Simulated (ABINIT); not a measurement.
**SnS in ABINIT: the effect of functional**

The system is SnS.

```
Sn S
1.0
     2.07400   -5.74000    0.00000
     2.07400    5.74000    0.00000
     0.00000    0.00000    4.17700
Sn S
2 2
Cartesian
  2.0740 4.3624 3.1327
  2.0740 -4.3624 1.0442
  2.0740 1.7335 3.1327
  2.0740 -1.7335 1.0442
```

Measurements of this composition are mostly on another form, of space group No. 62.

Alike in all runs:

```yaml
Program: ABINIT 10.8.3 (patched build)
Task: single point
Potentials_or_basis: JTH PAW PBE v2.0
Cutoff: 707 eV
k_mesh: 7 × 7 × 7
Occupations: fermi-dirac, width 0.05 eV
Spin: no spin polarisation
```

| functional | gap on the mesh (eV) | pressure (GPa) | largest force (eV/Å) |
| --- | --- | --- | --- |
| PBE | ? | ? | ? |
| LDA | 0.80 | -5.9 | 0.54 |
| PBEsol | 0.78 | -4.5 | 0.47 |
| RPBE | 0.87 | 0.1 | 0.38 |
| BLYP | 0.97 | 2.6 | 0.35 |
| AM05 | 0.81 | -4.1 | 0.51 |
| revPBE | 0.86 | -0.4 | 0.39 |

Problem. What does the run with functional PBE give?

Solution. gap on the mesh 0.84 eV; pressure -1.6 GPa; largest force 0.40 eV/Å.

Caveats: spin-orbit coupling is left out, which moves the levels of the heavy elements; an odd mesh through Γ misses points on the zone boundary, where band edges often lie; the cell was measured hot, at 905 K; the PAW data sets were made with another functional, which shifts forces and pressure a little (some runs).

Wall time of the runs with 4 atoms in the input: LDA single point, 4.8 min; PBE single point, 5 min; BLYP single point, 5 min; PBEsol single point, 5 min; AM05 single point, 5.1 min; RPBE single point, 5.3 min; revPBE single point, 5.3 min. They ran on one thread of Arm Neoverse V1. Launch command: `abinit run.abi > log 2>&1`. This isn't a like-for-like benchmark. The hosts were shared, so the times are rough.
